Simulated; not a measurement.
MnO2:

```
Mn O
1.0
     2.90416    0.00000    0.00000
     0.00000    3.84481    0.00000
     0.00000    0.00000    6.16426
Mn O
2 4
Direct
  0.50000 0.50000 0.34330
  0.00000 0.00000 0.65670
  0.50000 0.00000 0.83757
  0.00000 0.50000 0.16243
  0.50000 0.00000 0.42180
  0.00000 0.50000 0.57820
```

Measurements of this composition are mostly on another form, of space group No. 136.

Base run:

| Item | Value |
| --- | --- |
| Program | unnamed code |
| Functional | PBEsol |
| Potentials or basis | built-in PAW |
| Cutoff | 420 eV (not typed: the program's choice for these potentials) |
| k mesh | 8 × 6 × 4 |
| Occupations | fermi-dirac, width 0.05 eV |
| Spin | collinear spin, ferromagnetic start |
| Starting moments | [6.0, 6.0, 0.0, 0.0, 0.0, 0.0] μB |
| Fixed moment | 12 μB |

Its results: pressure 35.3 GPa; site moments Mn +3.40; O +0.90, +0.70 μB; largest force 3.315 eV/Å.

Problem. After a change of settings the same cell gave: pressure -13.4 GPa; site moments Mn +2.41; O +0.12, -0.00 μB; largest force 1.183 eV/Å. Which change was it?
A. fixed moment from 12 μB to 8 μB; moments at the start from [6.0, 6.0, 0.0, 0.0, 0.0, 0.0] to [4.0, 4.0, 0.0, 0.0, 0.0, 0.0]
B. fixed moment from 12 μB to 10 μB; moments at the start from [6.0, 6.0, 0.0, 0.0, 0.0, 0.0] to [5.0, 5.0, 0.0, 0.0, 0.0, 0.0]
C. fixed moment from 12 μB to 2 μB; moments at the start from [6.0, 6.0, 0.0, 0.0, 0.0, 0.0] to [1.0, 1.0, 0.0, 0.0, 0.0, 0.0]
D. fixed moment from 12 μB to 6 μB; moments at the start from [6.0, 6.0, 0.0, 0.0, 0.0, 0.0] to [3.0, 3.0, 0.0, 0.0, 0.0, 0.0]

Solution. D.

Caveats: the total moment is fixed, so each spin has its own Fermi level; only a ferromagnetic start was run, and an antiferromagnetic order may lie lower in energy; the PAW data sets come from PBE, with cores solved anew for the run's functional, which leaves a small shift of forces and pressure; forces of over 1 eV/Å show positions far from the minimum, so gaps and moduli don't describe the material at rest; the thresholds are loose for stress; the pressure on the cell as given is tens of GPa (some runs).

Time and hardware: 7 timed runs behind this (PBEsol single point; inputs of 6 atoms) took 14 to 23 s of wall time each (median 18 s), on 2 threads of Arm Neoverse V1. Launch command: `dft run input.yaml --threads 2 --pin off --max-ram 5632MiB --backend cpu --events-out ev --progress --plain --runs-dir out`. The hosts were shared with other jobs. The program was a development build.
